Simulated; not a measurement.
**Structures of YMg: which is lowest?**

Plane-wave DFT with scalar-relativistic PAW potentials, cutoff 420 eV, Γ-centred meshes chosen by cell and gap, Gaussian smearing with energies taken to zero width. Every cell was relaxed (cell and atoms) in a run of its own, within the symmetry of its start. Functional: PBEsol.

Relaxed structures (starts from databases or built by putting these elements on another compound's sites):
A. Pm-3m, 2 atoms in the computed cell, a = 3.760 Å; sites (symmetry × multiplicity) Y m-3m × 1, Mg m-3m × 1; start: database
B. P-6m2, 6 atoms in the computed cell, a = 3.404 Å, c = 16.394 Å; sites (symmetry × multiplicity) Y -6m2 × 1 + 3m. × 2, Mg -6m2 × 1 + 3m. × 2; start: database

Task: Rank them by energy. Could pressure change the order?

Result:
```csv
structure,group,E − E(lowest) (meV/atom),V (Å³/atom),gap on mesh (eV)
A,Pm-3m,0.0,26.58,0.00
B,P-6m2,136,27.42,0.00
```

A is lowest, 136 meV/atom under B. The lowest is also the densest of these, so pressure wouldn't bring one of the others in at first order. Other structures may lie lower than all of these, and vibrations aren't counted.

Cost: of two timed runs behind this (PBEsol cell relaxation; inputs of 2 to 6 atoms), the shorter took 15 s of wall time and the longer 71 s, on one thread of Arm Neoverse V2 (where recorded). Some hosts were shared, so the times are rough. The program was a development build.
